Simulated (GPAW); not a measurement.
# PtS (P4_2/mmc) in GPAW: single point with TB-mBJ

Aim: the single point of PtS with TB-mBJ.

Everything below comes from runs of GPAW 26.7.0. Logs are shortened: lines on timing, memory, paths and dates and some standing lists are left out, and cuts for length are marked. The log counts tension as positive stress, the text compression.

## (1) The crystal as given

The structure is tetragonal, space group P4_2/mmc (No. 131). Conventional cell: a = 3.494 Å, b = 3.494 Å, c = 6.116 Å, α = 90.00°, β = 90.00°, γ = 90.00°. Around Pt (site symmetry mmm) lie 4 S at 2.32 Å. Around S (site symmetry -4m2) lie 4 Pt at 2.32 Å.

The cell comes from a database or a generator and needn't be the stable form of this composition.

## (2) Single point, TB-mBJ

run.py

```python
from ase import Atoms
from ase.dft.bandgap import bandgap
from ase.io import write
from gpaw import GPAW, PW

atoms = Atoms(['Pt', 'Pt', 'S', 'S'],
              cell=[[3.49446173, 0.0, 0.0],
                    [0.0, 3.49446173, 0.0],
                    [0.0, 0.0, 6.11629389]],
              scaled_positions=[[0.0, 0.5, 0.0],
                                [0.5, 0.0, 0.5],
                                [0.0, 0.0, 0.25],
                                [0.0, 0.0, 0.75]],
              pbc=True)

calc = GPAW(mode=PW(600),
            xc='TB09',
            kpts={'size': (6, 6, 4), 'gamma': True},
            occupations={'name': 'fermi-dirac', 'width': 0.05},
            nbands=39,
            convergence={'density': 1e-05, 'energy': 1e-05},
            eigensolver='cg',
            maxiter=150,
            txt='gpaw.txt')
atoms.calc = calc
energy = atoms.get_potential_energy()
calc.write('gs.gpw')
write('result.traj', atoms)
print('Fermi level:', round(calc.get_fermi_level(), 4), 'eV')
print(f'Gap: {bandgap(calc)[0]:.4f} eV, direct: {bandgap(calc, direct=True)[0]:.4f} eV')
```

Potentials or basis: GPAW PAW data sets for LDA (gpaw-data 1.2.1), pw.

Run with:

```console
$ OMP_NUM_THREADS=1 python run.py
```

gpaw.txt:

```text
___ ___ ___ _ _ _
 |   |   |_  | | | |
 | | | | | . | | | |
 |__ |  _|___|_____|  26.7.0
 |___|_|

Input parameters:
  convergence: {density: 1e-05,
                energy: 1e-05}
  eigensolver: cg
  kpts: {gamma: True,
         size: (6, 6, 4)}
  maxiter: 150
  mode: {ecut: 600.0,
         name: pw}
  nbands: 39
  occupations: {name: fermi-dirac,
                width: 0.05}
  xc: TB09

System changes: positions, numbers, cell, pbc, initial_charges, initial_magmoms

Initialize ...

species:
  Pt:
    name:    Platinum
    Z:       78.0
    valence: 16
    core:    62
    charge:  0.0  # [|e|]
    compensation charges:
      type: gauss
      rc: 0.41  # [Å]
      lmax: 2
    cutoffs:
      filter: 2.26  # [Å]
      core: 2.26  # [Å]
    projectors
    | kind |    occ | energy [eV] | rcut [Å] |
    |------|--------|-------------|----------|
    |   6s |  1.000 |      -5.930 |    1.307 |
    |   5p |  6.000 |     -56.318 |    1.371 |
    |   6p |  0.000 |      -0.962 |    1.371 |
    |   5d |  9.000 |      -6.387 |    1.307 |
    |    s |        |      21.281 |    1.307 |
    |    d |        |      20.825 |    1.307 |

    Using partial waves for Pt as LCAO basis

  S:
    name:    Sulfur
    Z:       16.0
    valence: 6
    core:    10
    charge:  0.0  # [|e|]
    compensation charges:
      type: gauss
      rc: 0.24  # [Å]
      lmax: 2
    cutoffs:
      filter: 1.77  # [Å]
      core: 1.66  # [Å]
    projectors
    | kind |    occ | energy [eV] | rcut [Å] |
    |------|--------|-------------|----------|
    |   3s |  2.000 |     -17.278 |    0.974 |
    |   3p |  4.000 |      -7.106 |    0.979 |
    |    s |        |       9.933 |    0.974 |
    |    p |        |      20.105 |    0.979 |
    |    d |        |       0.000 |    0.900 |

    Using partial waves for S as LCAO basis

Reference energy: -1021842.665624  # eV

Spin-paired calculation

Convergence criteria:
 Maximum [total energy] change in last 3 cyles: 1e-05 eV / valence electron
 Maximum integral of absolute [dens]ity change: 1e-05 electrons / valence electron
 Maximum integral of absolute [eigenst]ate change: 4e-08 eV^2 / valence electron
 Maximum number of scf [iter]ations: 150
 (Square brackets indicate name in SCF output, whereas a 'c' in
 the SCF output indicates the quantity has converged.)

Symmetries present (total): 8

  ( 1  0  0)  ( 1  0  0)  ( 1  0  0)  ( 1  0  0)  (-1  0  0)  (-1  0  0)
  ( 0  1  0)  ( 0  1  0)  ( 0 -1  0)  ( 0 -1  0)  ( 0  1  0)  ( 0  1  0)
  ( 0  0  1)  ( 0  0 -1)  ( 0  0  1)  ( 0  0 -1)  ( 0  0  1)  ( 0  0 -1)

  (-1  0  0)  (-1  0  0)
  ( 0 -1  0)  ( 0 -1  0)
  ( 0  0  1)  ( 0  0 -1)

144 k-points: 6 x 6 x 4 Monkhorst-Pack grid + [1/12,1/12,1/8]
48 k-points in the irreducible part of the Brillouin zone
       k-points in crystal coordinates                weights
   0:     0.00000000    0.00000000    0.00000000          1/144
   1:     0.00000000    0.00000000    0.25000000          2/144
   2:     0.00000000    0.00000000    0.50000000          1/144
   3:     0.00000000    0.16666667    0.00000000          2/144
   4:     0.00000000    0.16666667    0.25000000          4/144
   5:     0.00000000    0.16666667    0.50000000          2/144
   6:     0.00000000    0.33333333    0.00000000          2/144
   7:     0.00000000    0.33333333    0.25000000          4/144
   8:     0.00000000    0.33333333    0.50000000          2/144
   9:     0.00000000    0.50000000    0.00000000          1/144
          ...
  47:     0.50000000    0.50000000    0.50000000          1/144

Wave functions: Plane wave expansion
  Cutoff energy: 600.000 eV
  Number of coefficients (min, max): 2457, 2524
  Pulay-stress correction: 0.000000 eV/Ang^3 (de/decut=0.000000)
  Using FFTW library
  ScaLapack parameters: grid=1x1, blocksize=None
  Wavefunction extrapolation:
    Improved wavefunction reuse through dual PAW basis

Occupation numbers: Fermi-Dirac:
  width: 0.0500  # eV

Eigensolver
   CG(niter=4, rtol=3.0e-01)

Densities:
  Coarse grid: 20*20*35 grid
  Fine grid: 40*40*70 grid
  Total Charge: 0.000000

Density mixing:
  Method: separate
  Backend: msr1
  Linear mixing parameter: 0.05
  old densities: 10
  Width of damping distribution: 1.1
  Damping of long wavelength oscillations: 20

Hamiltonian:
  XC and Coulomb potentials evaluated on a 40*40*70 grid
  Using the TB09 Exchange-Correlation functional
  External potential:
    NoExternalPotential

XC parameters: TB09 with 2 nearest neighbor stencil

Number of atoms: 4
Number of atomic orbitals: 32
Number of bands in calculation: 39
Number of valence electrons: 44
Bands to converge: occupied

... initialized

Initializing position-dependent things.

Density initialized from atomic densities
Creating initial wave functions:
  32 bands from LCAO basis set
  7 bands from random numbers

   .--------.
  /|        |
 * |        |
 | |        |
 S |        |
 | |        |
 | | Pt     |
 | |        |
 S .--------.
 |Pt       /
 *--------*

Atomic positions and initial magnetic moments

Positions:
   0 Pt     0.000000    1.747231    0.000000    ( 0.0000,  0.0000,  0.0000)
   1 Pt     1.747231    0.000000    3.058147    ( 0.0000,  0.0000,  0.0000)
   2 S      0.000000    0.000000    1.529073    ( 0.0000,  0.0000,  0.0000)
   3 S      0.000000    0.000000    4.587220    ( 0.0000,  0.0000,  0.0000)

Unit cell:
           periodic     x           y           z      points  spacing
  1. axis:    yes    3.494462    0.000000    0.000000    20     0.1747
  2. axis:    yes    0.000000    3.494462    0.000000    20     0.1747
  3. axis:    yes    0.000000    0.000000    6.116294    35     0.1748

  Lengths:   3.494462   3.494462   6.116294
  Angles:   90.000000  90.000000  90.000000

Effective grid spacing dv^(1/3) = 0.1747

iter:   1 19970.595450
iter:   2 20008.043031   +2.10  -0.30
iter:   3 20019.247102   +1.65  -0.99
iter:   4 20016.353625   +0.90  -1.13
iter:   5 20015.182821   +0.05  -1.23
iter:   6 20015.411114   +0.31  -1.27
iter:   7 20016.763156   -0.47  -1.64
iter:   8 20021.430152   -0.32  -1.62
iter:   9 20023.095285   -0.49  -1.99
iter:  10 20022.234734   -1.34  -2.11
iter:  11 20023.443159   -1.52  -2.29
[... 9 lines left out ...]
iter:  21 20022.220345   -3.97  -3.35
iter:  22 20022.281251   -4.85  -3.53
iter:  23 20022.215338   -4.78  -3.74
iter:  24 20022.226878   -5.59  -3.89
iter:  25 20022.215903   -5.77  -4.07
iter:  26 20022.205398   -5.06  -4.01
iter:  27 20022.220744   -5.18  -4.19
iter:  28 20022.219189   -5.60  -4.33
iter:  29 20022.218451   -6.25  -4.53
iter:  30 20022.217242   -7.10  -5.00
iter:  31 20022.216610   -7.54c -5.19c
iter:  32 20022.215870   -7.66c -5.31c
iter:  33 20022.216147   -7.77c -5.45c
iter:  34 20022.216244c  -8.53c -5.49c

Converged after 34 iterations.

Dipole moment: (-0.000000, -0.000000, -0.000000) |e|*Ang

Energy contributions relative to reference atoms: (reference = -1021842.665624)

Kinetic:         -4.241946
Potential:       +7.047695
External:        +0.000000
XC:            +20022.551908
Entropy (-ST):   -0.000013
Local:           -3.141405
SIC:             +0.000000
--------------------------
Free energy:   +20022.216238
Extrapolated:  +20022.216244

Showing only first 2 kpts
 Kpt  Band  Eigenvalues  Occupancy
  0    20      6.09328    2.00000
  0    21      6.25700    2.00000
  0    22     11.34198    0.00000
  0    23     11.34199    0.00000

  1    20      6.52004    2.00000
  1    21      6.52005    2.00000
  1    22     10.47203    0.00000
  1    23     10.47205    0.00000

Fermi level: 8.21722

Gap: 0.774 eV
Transition (v -> c):
  (s=0, k=45, n=21, [0.50, 0.50, 0.00]) -> (s=0, k=45, n=22, [0.50, 0.50, 0.00])
No difference between direct/indirect transitions
Writing to gs.gpw (mode='')
```

Run time: 4.3 min. Hardware: 1 thread of Arm Neoverse V2, shared host; peak memory 0.4 GiB.

What came out:

| Item | Value |
| --- | --- |
| Band gap on the k mesh | 0.77 eV, direct |

Caveat: a model potential gives levels but no total energy; spin-orbit coupling is left out, which moves the levels of the heavy elements. A k mesh can miss the band edges.
